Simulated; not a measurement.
## Calculated electric field gradients for ClF₃

The cell is a computed structure from the Materials Project (it need not be an observed phase), taken as it stands.

```
Cl F
1.0
     8.57346    0.00000    0.00000
     0.00000    6.05243    0.00000
     0.00000    0.00000    4.39676
Cl F
4 12
Direct
  0.16027 0.75000 0.61471
  0.83973 0.25000 0.38529
  0.66027 0.75000 0.88529
  0.33973 0.25000 0.11471
  0.04403 0.75000 0.90332
  0.84700 0.96395 0.36855
  0.34700 0.96395 0.13145
  0.54403 0.75000 0.59668
  0.34700 0.53605 0.13145
  0.95597 0.25000 0.09668
  0.84700 0.53605 0.36855
  0.15300 0.46395 0.63145
  0.65300 0.46395 0.86855
  0.15300 0.03605 0.63145
  0.65300 0.03605 0.86855
  0.45597 0.25000 0.40332
```

Atoms are numbered from 1 in the order listed; like atoms form one site, named after its first atom.

Computed with an electronic-structure code: DFT, PBE, plane waves and PAW, scalar-relativistic, 420 eV cutoff, Γ-centred 4×5×7 k-points, Fermi–Dirac smearing 0.05 eV.

V_zz is the principal component of the electric field gradient with the largest magnitude, η = (V_xx − V_yy)/V_zz and C_Q = eQV_zz/h. Directions are in the Cartesian axes of the cell vectors above, for the atom listed; none is given where the gradient is under 0.02 or η is above 0.95.

```csv
site,first atom,first shell,V_zz (10²¹ V/m²),η,"direction of V_zz (x, y, z)"
Cl,1,3 F at 1.61–1.73 Å,-73.1,0.06,0.79 0.00 0.62
F5,5,1 Cl at 1.61 Å,39.3,0.05,-0.62 0.00 0.79
F6,6,1 Cl at 1.73 Å,25.3,0.17,0.00 1.00 0.01
```

At F5 and F6 V_zz points along its bond to Cl (within 4°) in each case. At Cl V_zz stands upright on the plane through its three neighbours (within 1°).

At this cell the principal stresses reach 5 GPa in size with PBE, which can matter for small gradients. The largest force is 0.5 eV/Å, so the atoms aren't at the calculated equilibrium and relaxing them would move these values.

Hardware: 1 thread of Arm Neoverse V1 (aarch64; 8 cores open to the job, memory cap 2.5 GiB, no GPU), a shared host with a load of 0.2 a core. Wall time 47 s, CPU time 47 s, peak memory 0.68 GiB.
